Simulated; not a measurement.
# Point defect: Zn on a Ga site in AlGa$_{3}$N$_{4}$

These are results of DFT PBEsol, scalar-relativistic, plane waves, PAW, not measurements. Run with 420 eV cutoff, 2×2×2 k-mesh, shifted by half a step, Gaussian smearing of 0.01 eV, collinear spin in charge 0 alone.

Host crystal, relaxed:

```
Al Ga N
1.0
     4.46763    0.00000    0.00000
     0.00000    4.46763    0.00000
     0.00000    0.00000    4.46763
Al Ga N
1 3 4
Cartesian
  0.0000 0.0000 0.0000
  2.2338 2.2338 0.0000
  2.2338 0.0000 2.2338
  0.0000 2.2338 2.2338
  3.3732 3.3732 1.0944
  3.3732 1.0944 3.3732
  1.0944 3.3732 3.3732
  1.0944 1.0944 1.0944
```

Supercell of 32 atoms, rows in host cell vectors: -1 1 1; 1 -1 1; 1 1 -1. Atoms relax at the host's cell, keeping the symmetry that the supercell leaves at the site. The cell is small, so energies carry finite-size errors of tenths of an eV. The host's Kohn–Sham gap is 2.29 eV. Atoms are taken from and returned to the elements' standard states. Charged cells are corrected for image charges with the computed static dielectric tensor (mean 9.9) and aligned with the host's potential at far atoms (alignment terms reach 0.18 eV; the program doubts the alignment in some charges, where it is up to 0.18 eV). No band-filling term is added, and the Fermi level counts from the host's valence band top.

Defect: Zn on a Ga site set at (0.500, 0.500, 0.000) of the host cell. Before relaxation its nearest neighbours are 4 N at 1.95 Å.

```tsv
charge	E_f at the valence band top (eV)	over the neutral state (eV)	moment (μB)	largest move (Å)	atoms near the site
+1	3.09	0.43	0.00	0.05	4 N at 2.00 Å
0	2.65	0.00	1.00	0.06	4 N at 2.00 Å
-1	2.97	0.32	0.00	0.06	4 N at 2.01 Å
```

Among the charges computed the stable one is 0 at the valence band top, changing to -1 at 0.32 eV. In charge +1 the extra carrier would gain by moving to a band edge of the host, so it isn't bound in the gap. In charge +1, 0 the cell has partly filled bands: a level of the defect may be part filled, the carrier may sit in the host's bands, or levels may cross between the k points, so transitions that involve it are doubtful.

Time and hardware: 8 of the runs behind this took 0.42 to 41 s of wall time each (median 5.8 s), on 4 threads of Arm Neoverse V1 or virtual AMD Turin (Zen 5), where recorded. Of these: PBEsol single point, 6.8 s; PBEsol relaxation (3 runs), 20 to 41 s each. Launch command of the longest: `dft run input.yaml --threads 4 --pin off --max-ram 10240MiB --backend cpu --events-out ev --progress --plain --runs-dir out`. This isn't a like-for-like benchmark. Some machines were shared, so the times are rough. The program was a development build.
